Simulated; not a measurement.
# MgS (F-43m): further runs

One crystal, MgS, is run at these levels: PBEsol; tasks: relaxation of cell and atoms.

Program: an electronic-structure code. These are calculated values, not measurements. Logs are shortened: lines on timing, memory, paths and dates and some standing lists are left out, and cuts for length are marked.

**1. The crystal as given**

It takes space group F-43m (No. 216, cubic). The conventional cell has a = 5.666 Å, b = 5.666 Å, c = 5.666 Å, α = 90.00°, β = 90.00°, γ = 90.00°. Around S (site symmetry -43m) lie 4 Mg at 2.45 Å. Mg (site symmetry -43m) is surrounded by 4 S at 2.45 Å.

The cell comes from a database or a generator and needn't be the stable form of this composition.

**2. Relaxation of cell and atoms, PBEsol, target pressure 10 GPa, at which the enthalpy is minimised**

Contents of input.yaml:

```yaml
crystal:
  lattice:
    - [0.0, 2.8331200468, 2.8331200468]
    - [2.8331200468, 0.0, 2.8331200468]
    - [2.8331200468, 2.8331200468, 0.0]
  atoms:
    - { symbol: S, position: [0.25, 0.25, 0.25] }
    - { symbol: Mg, position: [0.0, 0.0, 0.0] }
kpoints:
  mp_grid: { grid: [8, 8, 8] }
scf:
  occupations: { method: fermi_dirac, width: 0.05 }
hamiltonian:
  xc: pbesol
  pseudopotentials: { kind: all_electron, lapw: { basis_error: 0.001 } }
output:
  forces: true
  stress: true
relax:
  f_tol: 0.02
  max_steps: 60
  cell: { p_target: 10 }
```

Potentials or basis: all-electron LAPW, scalar-relativistic.

The run is started by

```console
$ dft run input.yaml --threads 1 --pin off --max-ram 3072MiB --backend cpu --events-out ev --progress --plain --runs-dir out
```

The log of the run:

```text
Warning: RAYON_NUM_THREADS=1 ignored (pool sized by the plan → 1); use --threads N
The last accepted step is kept in <dir> (removed where the run ends without a failure and the disk answers)
LAPW: plane waves up to 7.641 Å⁻¹, error target 1.0e-3 eV per atom; small_component_spin mean_spin; Mg in spheres of 1.226 Å, 10 of its electrons in bands, Dirac shells []; S in spheres of 1.154 Å, 14 of its electrons in bands, Dirac shells [] (how accurate: hamiltonian.pseudopotentials.lapw.basis_error, Limitations)
Engine: dft, aarch64-unknown-linux-gnu
Pseudopotentials: kind: all_electron
Pseudopotential: S, LAPW, valence charge 14, lapw/all_electron/scalar/gaussian/S, Koelling and Harmon's equation, gaussian nucleus
Pseudopotential: Mg, LAPW, valence charge 10, lapw/all_electron/scalar/gaussian/Mg, Koelling and Harmon's equation, gaussian nucleus
Functional definition: PBEsol
  exchange = pbesol_x
  correlation = pbesol_c
Crystal: 2 atoms, lattice volume = 45.480 Å³
Basis set: ecut = 222.4455229773636 eV, 331 PW (Γ), exchange–correlation at level 2
Bands: 16, of which v1, the nominal top of the filled ones, is band 12 counted from 1 (11 counted from 0)
Symmetry: 24 space group operations
Space group: F-43m (ITA 216), of the structure as read, at distance tolerance 3.6e-5 Å
k-points: 29 of 512 (time reversal used)
Non-local potential: S, projectors of the file, none
Non-local potential: Mg, projectors of the file, none
Initial density: superposition of atomic densities (chi_scale 0.1, normalization cell, long waves kept (reshape's long-wave potential 0.00 eV rms))
Initial wavefunctions: plane waves of lowest kinetic energy (no species holds an atomic orbital)
Functional: x = pbesol(κ = 0.804, μ = 0.12345679012345678), c = pbesol(β = 0.046)
iter 1 solved again at ethr=6.00e-3 eV; its pass at ethr=1.00e-1 eV (dr2=1.44e0 eV) is discarded
SCF iter   1: F=—  HF=-16288.463708 eV  |F-HF|=—  |Δ(HF+E_count)|=         —  Δρ=4.02e-2  dr2=1.44e0  ethr=6.00e-3  ⟨swp⟩=2.0  Hψ=3211  notcnv=0
preconditioner: auto → none  [insulator: Δε(μ)=4.012 eV  Ē_g=11.638 eV  σ=0.050 eV  W_gap=1.00  n_scr=14 (ndim 8)  ℏωp=15.6 eV  f_vac=0.004  D(μ)=0.00/eV (n_scr^D=0)  ε∞_Penn≈2.8]
iter 2 solved again at ethr=1.21e-4 eV; its pass at ethr=5.99e-3 eV (dr2=2.90e-2 eV) is discarded
SCF iter   2: F=—  HF=-16287.988562 eV  |F-HF|=—  |Δ(HF+E_count)|=   4.75e-1  Δρ=1.04e-2  dr2=2.89e-2  ethr=1.21e-4  ⟨swp⟩=2.1  Hψ=2445  notcnv=0
SCF iter   3: F=—  HF=-16287.978238 eV  |F-HF|=—  |Δ(HF+E_count)|=         —  Δρ=5.38e-3  dr2=1.35e-2  ethr=1.21e-4  ⟨swp⟩=2.0  Hψ=1392  notcnv=0
the basis was enlarged: its passes take 360.0 KiB over the memory plan, 1 of 1 planned eigensolver slots
SCF iter   4: F=—  HF=-16287.979514 eV  |F-HF|=—  |Δ(HF+E_count)|=   1.28e-3  Δρ=2.23e-3  dr2=2.37e-3  ethr=5.64e-5  ⟨swp⟩=2.0  Hψ=1276  notcnv=0
SCF iter   5: F=—  HF=-16287.979629 eV  |F-HF|=—  |Δ(HF+E_count)|=   1.15e-4  Δρ=4.88e-4  dr2=1.23e-4  ethr=9.87e-6  ⟨swp⟩=2.0  Hψ=1277  notcnv=0
SCF iter   6: F=—  HF=-16287.979649 eV  |F-HF|=—  |Δ(HF+E_count)|=   2.03e-5  Δρ=5.90e-5  dr2=2.10e-6  ethr=5.13e-7  ⟨swp⟩=2.0  Hψ=1276  notcnv=0
SCF iter   7: F=-16287.979650 eV  HF=-16287.979650 eV  |F-HF|=8.61e-9  |Δ(HF+E_count)|=   1.06e-6  Δρ=4.06e-6  dr2=5.73e-9  ethr=8.74e-9  ⟨swp⟩=3.0  Hψ=1319  notcnv=0
SCF 1 converged in 7 iterations: F = -16287.979650 eV  dr2 = 5.73e-9
relax step   1: F+E_penalty+E_count = -16287.97965002 eV  Δ(F+E_penalty+E_count) = +0.000e0 eV  max|allowed force component| = 3.469e-17 eV/Å  Δτ_max = 0.0000 Å  P = -0.457 GPa  Ω = 45.480 Å³  (7 SCF iters, accepted)
Crystal: 2 atoms, lattice volume = 40.012 Å³
Basis set: ecut = 242.27711447966988 eV, 331 PW (Γ), exchange–correlation at level 2
Initial density: handed on by an earlier stage of this run
Initial wavefunctions: those handed on with the density
iter 1 solved again at ethr=2.08e-5 eV; its pass at ethr=1.00e-1 eV (dr2=4.98e-3 eV) is discarded
SCF iter   1: F=—  HF=-16287.854561 eV  |F-HF|=—  |Δ(HF+E_count)|=         —  Δρ=2.48e-3  dr2=4.81e-3  ethr=2.08e-5  ⟨swp⟩=4.0  Hψ=2459  notcnv=0
preconditioner: auto → none  [insulator: Δε(μ)=3.544 eV  Ē_g=11.620 eV  σ=0.050 eV  W_gap=1.00  n_scr=14 (ndim 8)  ℏωp=16.6 eV  f_vac=0.043  D(μ)=0.00/eV (n_scr^D=0)  ε∞_Penn≈3.0]
SCF iter   2: F=—  HF=-16287.853053 eV  |F-HF|=—  |Δ(HF+E_count)|=   1.51e-3  Δρ=9.75e-4  dr2=7.12e-4  ethr=2.00e-5  ⟨swp⟩=2.0  Hψ=1198  notcnv=0
iter 3 solved again at ethr=1.75e-7 eV; its pass at ethr=2.97e-6 eV (dr2=4.20e-5 eV) is discarded
SCF iter   3: F=—  HF=-16287.853020 eV  |F-HF|=—  |Δ(HF+E_count)|=   3.32e-5  Δρ=2.83e-4  dr2=4.16e-5  ethr=1.75e-7  ⟨swp⟩=2.0  Hψ=2126  notcnv=0
SCF iter   4: F=—  HF=-16287.853025 eV  |F-HF|=—  |Δ(HF+E_count)|=   4.83e-6  Δρ=7.06e-5  dr2=1.59e-6  ethr=1.74e-7  ⟨swp⟩=2.8  Hψ=1226  notcnv=0
SCF iter   5: F=-16287.853026 eV  HF=-16287.853026 eV  |F-HF|=5.83e-8  |Δ(HF+E_count)|=   1.09e-6  Δρ=1.55e-5  dr2=6.11e-8  ethr=6.62e-9  ⟨swp⟩=3.0  Hψ=1272  notcnv=0
SCF 2 converged in 5 iterations: F = -16287.853026 eV  dr2 = 6.11e-8
relax step   2: F+E_penalty+E_count = -16287.85302603 eV  Δ(F+E_penalty+E_count) = +1.266e-1 eV  max|allowed force component| = 4.568e-17 eV/Å  Δτ_max = 0.0000 Å  P = +8.832 GPa  Ω = 40.012 Å³  (5 SCF iters, accepted)
Crystal: 2 atoms, lattice volume = 39.417 Å³
Basis set: ecut = 244.71015158304652 eV, 331 PW (Γ), exchange–correlation at level 2
iter 1 solved again at ethr=2.42e-7 eV; its pass at ethr=1.00e-1 eV (dr2=5.81e-5 eV) is discarded
SCF iter   1: F=—  HF=-16287.817639 eV  |F-HF|=—  |Δ(HF+E_count)|=         —  Δρ=2.50e-4  dr2=4.74e-5  ethr=2.42e-7  ⟨swp⟩=4.3  Hψ=2498  notcnv=0
preconditioner: auto → none  [insulator: Δε(μ)=3.551 eV  Ē_g=11.707 eV  σ=0.050 eV  W_gap=1.00  n_scr=14 (ndim 8)  ℏωp=16.7 eV  f_vac=0.056  D(μ)=0.00/eV (n_scr^D=0)  ε∞_Penn≈3.0]
SCF iter   2: F=—  HF=-16287.817630 eV  |F-HF|=—  |Δ(HF+E_count)|=   9.49e-6  Δρ=1.10e-4  dr2=8.29e-6  ethr=1.97e-7  ⟨swp⟩=2.0  Hψ=1192  notcnv=0
iter 3 solved again at ethr=1.45e-9 eV; its pass at ethr=3.45e-8 eV (dr2=3.49e-7 eV) is discarded
SCF iter   3: F=—  HF=-16287.817631 eV  |F-HF|=—  |Δ(HF+E_count)|=   1.29e-6  Δρ=2.79e-5  dr2=3.46e-7  ethr=1.45e-9  ⟨swp⟩=2.0  Hψ=2142  notcnv=0
SCF iter   4: F=-16287.817631 eV  HF=-16287.817631 eV  |F-HF|=6.50e-9  |Δ(HF+E_count)|=   1.25e-7  Δρ=7.09e-6  dr2=1.83e-8  ethr=1.44e-9  ⟨swp⟩=2.9  Hψ=1235  notcnv=0
SCF 3 converged in 4 iterations: F = -16287.817631 eV  dr2 = 1.83e-8
relax step   3: F+E_penalty+E_count = -16287.81763106 eV  Δ(F+E_penalty+E_count) = +3.539e-2 eV  max|allowed force component| = 4.568e-17 eV/Å  Δτ_max = 0.0000 Å  P = +10.238 GPa  Ω = 39.417 Å³  (4 SCF iters, accepted)
Crystal: 2 atoms, lattice volume = 39.517 Å³
Basis set: ecut = 244.2983946794582 eV, 331 PW (Γ), exchange–correlation at level 2
iter 1 solved again at ethr=9.77e-9 eV; its pass at ethr=1.00e-1 eV (dr2=2.34e-6 eV) is discarded
SCF iter   1: F=—  HF=-16287.823927 eV  |F-HF|=—  |Δ(HF+E_count)|=         —  Δρ=4.03e-5  dr2=1.27e-6  ethr=9.77e-9  ⟨swp⟩=4.8  Hψ=2441  notcnv=0
preconditioner: auto → none  [insulator: Δε(μ)=3.557 eV  Ē_g=11.696 eV  σ=0.050 eV  W_gap=1.00  n_scr=14 (ndim 8)  ℏωp=16.7 eV  f_vac=0.056  D(μ)=0.00/eV (n_scr^D=0)  ε∞_Penn≈3.0]
SCF iter   2: F=—  HF=-16287.823926 eV  |F-HF|=—  |Δ(HF+E_count)|=   4.04e-7  Δρ=1.60e-5  dr2=1.95e-7  ethr=5.28e-9  ⟨swp⟩=2.0  Hψ=1192  notcnv=0
iter 3 solved again at ethr=3.83e-11 eV; its pass at ethr=8.13e-10 eV (dr2=9.19e-9 eV) is discarded
SCF iter   3: F=-16287.823926 eV  HF=-16287.823926 eV  |F-HF|=1.24e-9  |Δ(HF+E_count)|=   6.25e-9  Δρ=4.21e-6  dr2=9.10e-9  ethr=3.83e-11  ⟨swp⟩=2.0  Hψ=2120  notcnv=0
SCF 4 converged in 3 iterations: F = -16287.823926 eV  dr2 = 9.10e-9
relax step   4: F+E_penalty+E_count = -16287.82392648 eV  Δ(F+E_penalty+E_count) = -6.295e-3 eV  max|allowed force component| = 4.221e-17 eV/Å  Δτ_max = 0.0000 Å  P = +9.996 GPa  Ω = 39.517 Å³  (3 SCF iters, accepted)
iter 1 solved again at ethr=3.78e-11 eV; its pass at ethr=1.00e-1 eV (dr2=9.08e-9 eV) is discarded
SCF iter   1: F=—  HF=-16287.823927 eV  |F-HF|=—  |Δ(HF+E_count)|=         —  Δρ=4.22e-6  dr2=9.09e-9  ethr=3.78e-11  ⟨swp⟩=4.0  Hψ=2328  notcnv=0
SCF iter   2: F=-16287.823927 eV  HF=-16287.823927 eV  |F-HF|=1.96e-9  |Δ(HF+E_count)|=   4.08e-8  Δρ=1.88e-6  dr2=1.55e-9  ethr=3.78e-11  ⟨swp⟩=2.0  Hψ=1192  notcnv=0
SCF 5 converged in 2 iterations: F = -16287.823927 eV  dr2 = 1.55e-9
relax step   5: F+E_penalty+E_count = -16287.82392662 eV  Δ(F+E_penalty+E_count) = -1.330e-7 eV  max|allowed force component| = 4.395e-17 eV/Å  Δτ_max = 0.0000 Å  P = +9.996 GPa  Ω = 39.517 Å³  stress off target by 3.83e-3 GPa  SCF on the basis re-selected at this cell (its energy is not comparable with the rows above)  (2 SCF iters)
basis re-selected at this cell: Δ(F+E_penalty+E_count) = -1.330e-7 eV, ΔP = +0.000 GPa vs the last step (what re-selecting the basis moved, after the strain that the cell walked since its last selection, with what the two solves' SCF thresholds leave and, on support functions, any second-order correction that the steps lacked; it is no measure of the basis error at this ecutwfc). This SCF's stress stands 3.83e-3 GPa from its target on what of the cell is left free (relax.cell.stress_tol is 5.00e-2 GPa) and its largest allowed force component is 4.39e-17 eV/Å (relax.f_tol is 2.00e-2 eV/Å): within both
SCF converged after 2 iterations
Free energy (F): -16287.823927 eV
Harris-Foulkes:  -16287.823927 eV  (|F-HF|=1.96e-9)
Internal energy: -16287.823927 eV  (E = F + TS)
E sigma→0 (E₀):  -16287.823927 eV
Fermi energy:    6.395591 eV
--- Per-component energies (eV) ---
  E_band       = -1598.689081
  E_kinetic    = 16345.898138
  E_xc         = -1118.720686
  E_electrostatic = -31515.001378  (all electrons and nuclei)
  E_smearing   = -0.000000  (= −TS)
  E_closure    = 0.000000  (closes the sum)
  E_atoms      = -16279.094668  (free atoms, spherical and without spin; not in F)
  Σ components = -16287.823927   (vs F -16287.823927, Δ=0.00e0)
  Basis errors (estimates in eV, not in F): energy 5.4e-4 per atom: plane waves 5.1e-4 (3.2e-4 summed), levels above the bands 1.3e-57, relativity 2.6e-8, radial functions 3.0e-5, core shells 1.2e-13; eigenvalues (radial functions only) 1.2e-6; not estimated: angular momenta, meshes, grids; target (lapw.basis_error) 1.0e-3; muffin-tin radii Mg 1.170 Å, S 1.101 Å
--- Forces (eV/Å), atoms counted from 1 ---
  atom   1  S      0.00000000     0.00000000     0.00000000
  atom   2  Mg     0.00000000    -0.00000000    -0.00000000
  max |Σ_I F_I| component: 2.31e-17 eV/Å
--- Stress (GPa, compression-positive) ---
        9.996170       0.000000       0.000000
        0.000000       9.996170       0.000000
        0.000000       0.000000       9.996170
  P = ⅓ Tr σ = 9.9962 GPa (99.962 kbar)
--- Relaxed structure (4 steps of the walk, 4 accepted, 1 SCFs on fresh bases) ---
  F+E_penalty+E_count = -16287.82392662 eV   max|allowed force component| = 4.395e-17 eV/Å   (the final SCF, on the basis selected at the relaxed cell)
  cell:  # Å, volume = 39.5166 Å³
    - [3.0444847896551146e-33, 2.7034385677799, 2.7034385677799]
    - [2.7034385677799, 7.401027877780843e-33, 2.7034385677799]
    - [2.7034385677799, 2.7034385677799, 3.7960521645072145e-33]
  atoms:
    - { symbol: S, position: [0.25, 0.25, 0.25] }
    - { symbol: Mg, position: [-6.741262271400086e-34, 6.231418906336215e-34, 7.364404162033708e-34] }
```

Wall time 16 s (1 thread of Arm Neoverse V2, shared host); peak memory 0.24 GiB.

Results:

- Free energy: -16287.8239 eV
- Relaxed volume: 19.76 Å³/atom
- Relaxed cell: a = 3.823 Å, b = 3.823 Å, c = 3.823 Å, α = 60.00°, β = 60.00°, γ = 60.00°
- Space group after relaxing (to 0.05 Å): F-43m (No. 216)
- Energy change on relaxing (the enthalpy is what falls): +77.9 meV/atom
- Ionic steps: 5
- Pressure after relaxing: 10.0 GPa
- Band gap on the k mesh: 3.56 eV

Step by step:
```
step  energy change (eV)  largest force (eV/Å)  volume (Å³)
   1              0.0000                0.0000        45.48
   2              0.1266                0.0000        40.01
   3              0.1620                0.0000        39.42
   4              0.1557                0.0000        39.52
   5              0.1557                0.0000        39.52
```

Final structure:
```
CELL_PARAMETERS angstrom
0.00000 2.70344 2.70344
2.70344 0.00000 2.70344
2.70344 2.70344 0.00000
ATOMIC_POSITIONS crystal
S 0.25000 0.25000 0.25000
Mg 0.00000 0.00000 0.00000
```

**3. Relaxation of cell and atoms, PBEsol, target pressure 20 GPa, at which the enthalpy is minimised**

input.yaml, as its differences from that of step 2:

```diff
@@ -21,2 +21,2 @@
   max_steps: 60
-  cell: { p_target: 10 }
+  cell: { p_target: 20 }
```

Potentials or basis: all-electron LAPW, scalar-relativistic.

The run is started by

```console
$ dft run input.yaml --threads 1 --pin off --max-ram 3072MiB --backend cpu --events-out ev --progress --plain --runs-dir out
```

Run time: 18 s. Hardware: 1 thread of Arm Neoverse V2, shared host; peak memory 0.24 GiB.

The run converged. Its results:

| Quantity | Value |
| --- | --- |
| Free energy | -16287.5156 eV |
| Relaxed volume | 18.07 Å³/atom |
| Relaxed cell | a = 3.711 Å, b = 3.711 Å, c = 3.711 Å, α = 60.00°, β = 60.00°, γ = 60.00° |
| Space group after relaxing (to 0.05 Å) | F-43m (No. 216) |
| Energy change on relaxing (the enthalpy is what falls) | +232.0 meV/atom |
| Ionic steps | 6 |
| Pressure after relaxing | 20.0 GPa |
| Band gap on the k mesh | 3.42 eV |

The path:
```tsv
step	energy change (eV)	largest force (eV/Å)	volume (Å³)
1	0.0000	0.0000	45.48
2	0.1798	0.0000	39.15
3	0.5874	0.0000	35.24
4	0.4557	0.0000	36.21
5	0.4640	0.0000	36.15
6	0.4640	0.0000	36.15
```

Final structure:
```yaml
crystal:
  lattice:
    - [0.00000, 2.62433, 2.62433]
    - [2.62433, 0.00000, 2.62433]
    - [2.62433, 2.62433, 0.00000]
  atoms:
    - { symbol: S, position: [0.25000, 0.25000, 0.25000] }
    - { symbol: Mg, position: [0.00000, 0.00000, 0.00000] }
```

Caveat: the volume moved by over 15 %. A k mesh can miss the band edges.

**4. Relaxation of cell and atoms, PBEsol, target pressure 30 GPa, at which the enthalpy is minimised**

input.yaml, as its differences from that of step 3:

```diff
@@ -21,2 +21,2 @@
   max_steps: 60
-  cell: { p_target: 20 }
+  cell: { p_target: 30 }
```

Potentials or basis: all-electron LAPW, scalar-relativistic.

The run is started by

```console
$ dft run input.yaml --threads 1 --pin off --max-ram 3072MiB --backend cpu --events-out ev --progress --plain --runs-dir out
```

The log of the run:

```text
Warning: RAYON_NUM_THREADS=1 ignored (pool sized by the plan → 1); use --threads N
The last accepted step is kept in <dir> (removed where the run ends without a failure and the disk answers)
LAPW: plane waves up to 7.641 Å⁻¹, error target 1.0e-3 eV per atom; small_component_spin mean_spin; Mg in spheres of 1.226 Å, 10 of its electrons in bands, Dirac shells []; S in spheres of 1.154 Å, 14 of its electrons in bands, Dirac shells [] (how accurate: hamiltonian.pseudopotentials.lapw.basis_error, Limitations)
Engine: dft, aarch64-unknown-linux-gnu
Pseudopotentials: kind: all_electron
Pseudopotential: S, LAPW, valence charge 14, lapw/all_electron/scalar/gaussian/S, Koelling and Harmon's equation, gaussian nucleus
Pseudopotential: Mg, LAPW, valence charge 10, lapw/all_electron/scalar/gaussian/Mg, Koelling and Harmon's equation, gaussian nucleus
Functional definition: PBEsol
  exchange = pbesol_x
  correlation = pbesol_c
Crystal: 2 atoms, lattice volume = 45.480 Å³
Basis set: ecut = 222.4455229773636 eV, 331 PW (Γ), exchange–correlation at level 2
Bands: 16, of which v1, the nominal top of the filled ones, is band 12 counted from 1 (11 counted from 0)
Symmetry: 24 space group operations
Space group: F-43m (ITA 216), of the structure as read, at distance tolerance 3.6e-5 Å
k-points: 29 of 512 (time reversal used)
Non-local potential: S, projectors of the file, none
Non-local potential: Mg, projectors of the file, none
Initial density: superposition of atomic densities (chi_scale 0.1, normalization cell, long waves kept (reshape's long-wave potential 0.00 eV rms))
Initial wavefunctions: plane waves of lowest kinetic energy (no species holds an atomic orbital)
Functional: x = pbesol(κ = 0.804, μ = 0.12345679012345678), c = pbesol(β = 0.046)
[... 65 lines left out ...]
SCF converged after 2 iterations
Free energy (F): -16287.146386 eV
Harris-Foulkes:  -16287.146386 eV  (|F-HF|=5.67e-9)
Internal energy: -16287.146386 eV  (E = F + TS)
E sigma→0 (E₀):  -16287.146386 eV
Fermi energy:    7.960679 eV
--- Per-component energies (eV) ---
  E_band       = -1556.913990
  E_kinetic    = 16356.613208
  E_xc         = -1120.990235
  E_electrostatic = -31522.769359  (all electrons and nuclei)
  E_smearing   = -0.000000  (= −TS)
  E_closure    = 0.000000  (closes the sum)
  E_atoms      = -16279.094668  (free atoms, spherical and without spin; not in F)
  Σ components = -16287.146386   (vs F -16287.146386, Δ=0.00e0)
  Basis errors (estimates in eV, not in F): energy 6.2e-4 per atom: plane waves 6.0e-4 (3.7e-4 summed), levels above the bands 6.3e-62, relativity 2.1e-8, radial functions 2.7e-5, core shells 9.6e-13; eigenvalues (radial functions only) 1.6e-6; not estimated: angular momenta, meshes, grids; target (lapw.basis_error) 1.0e-3; muffin-tin radii Mg 1.110 Å, S 1.045 Å
--- Forces (eV/Å), atoms counted from 1 ---
  atom   1  S     -0.00000000     0.00000000     0.00000000
  atom   2  Mg     0.00000000    -0.00000000    -0.00000000
  max |Σ_I F_I| component: 2.31e-17 eV/Å
--- Stress (GPa, compression-positive) ---
       29.997136      -0.000000       0.000000
       -0.000000      29.997136       0.000000
        0.000000       0.000000      29.997136
  P = ⅓ Tr σ = 29.9971 GPa (299.971 kbar)
--- Relaxed structure (5 steps of the walk, 5 accepted, 1 SCFs on fresh bases) ---
  F+E_penalty+E_count = -16287.14638649 eV   max|allowed force component| = 8.674e-17 eV/Å   (the final SCF, on the basis selected at the relaxed cell)
  cell:  # Å, volume = 33.7577 Å³
    - [9.012439283184075e-34, 2.5651597360430327, 2.5651597360430327]
    - [2.5651597360430327, -4.130435954165988e-33, 2.5651597360430327]
    - [2.5651597360430327, 2.5651597360430327, 2.254702124556298e-33]
  atoms:
    - { symbol: S, position: [0.24999999999999997, 0.24999999999999997, 0.24999999999999997] }
    - { symbol: Mg, position: [-4.078746920510976e-34, 1.7278025149386775e-34, 5.296706070385782e-34] }
```

It took 18 s on 1 thread of Arm Neoverse V2, shared host; peak memory 0.24 GiB.

Results:

- Free energy: -16287.1464 eV
- Relaxed volume: 16.88 Å³/atom
- Relaxed cell: a = 3.628 Å, b = 3.628 Å, c = 3.628 Å, α = 60.00°, β = 60.00°, γ = 60.00°
- Space group after relaxing (to 0.05 Å): F-43m (No. 216)
- Energy change on relaxing (the enthalpy is what falls): +416.6 meV/atom
- Ionic steps: 6
- Pressure after relaxing: 30.0 GPa
- Band gap on the k mesh: 3.29 eV

The path:
```
step  energy change (eV)  largest force (eV/Å)  volume (Å³)
   1              0.0000                0.0000        45.48
   2              0.1798                0.0000        39.15
   3              0.8958                0.0000        33.43
   4              0.8227                0.0000        33.81
   5              0.8333                0.0000        33.76
   6              0.8333                0.0000        33.76
```

Final structure:
```
S Mg
1.0
     0.00000    2.56516    2.56516
     2.56516    0.00000    2.56516
     2.56516    2.56516    0.00000
S Mg
1 1
Cartesian
  1.2826 1.2826 1.2826
  0.0000 0.0000 0.0000
```

Caveat: the volume moved by over 15 %. A k mesh can miss the band edges.

**5. Summary**

| cell | gap on the mesh (eV) | pressure (GPa) |
| --- | --- | --- |
| relaxed to 10 GPa | 3.56 | 10.0 |
| relaxed to 20 GPa | 3.42 | 20.0 |
| relaxed to 30 GPa | 3.29 | 30.0 |

Alike in all rows: task relaxation of cell and atoms; level PBEsol; potentials or basis all-electron LAPW, scalar-relativistic; no spin polarisation; k mesh 8 × 8 × 8; smearing fermi-dirac 0.05 eV; basis error allowed 0.001 eV/atom.

Caveats: the volume moved by over 15 % (some runs).

Compare energies only between runs with the same functional and basis.
